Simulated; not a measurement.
BaTe: the effect of functional

The system is BaTe.

```
Ba Te
1.0
     0.00000    3.38711    3.38711
     3.38711    0.00000    3.38711
     3.38711    3.38711    0.00000
Ba Te
1 1
Direct
  0.00000 0.00000 0.00000
  0.50000 0.50000 0.50000
```

The cell isn't the ideal one: volume scaled by 0.98.

Alike in all runs:

* Program: an electronic-structure code
* Task: single point
* Potentials or basis: all-electron LAPW, scalar-relativistic
* Basis error allowed: 0.001 eV/atom
* k mesh: 7 × 7 × 7
* Occupations: fermi-dirac, width 0.05 eV
* Spin: no spin polarisation

```csv
functional,cutoff,gap on the mesh (eV),pressure (GPa)
LDA,138 eV (chosen from the basis error),1.32,1.6
PBEsol,139 eV (chosen from the basis error),1.34,2.8
r2SCAN,138 eV (chosen from the basis error),?,?
```

What does the run with functional r2SCAN give?

gap on the mesh 1.78 eV; pressure 5.1 GPa.

Caveats: spin-orbit coupling is left out, which moves the levels of the heavy elements; an odd mesh through Γ misses points on the zone boundary, where band edges often lie.

Runs at the PBE level aren't shown here.

Wall-clock times with 2 atoms in the input: PBEsol single point, 3.9 s; LDA single point, 4 s; r2SCAN single point, 5.9 s. They ran on one thread of Intel Xeon 6975P-C (Granite Rapids). This isn't a like-for-like benchmark. The hosts were shared, and the program was a development build.
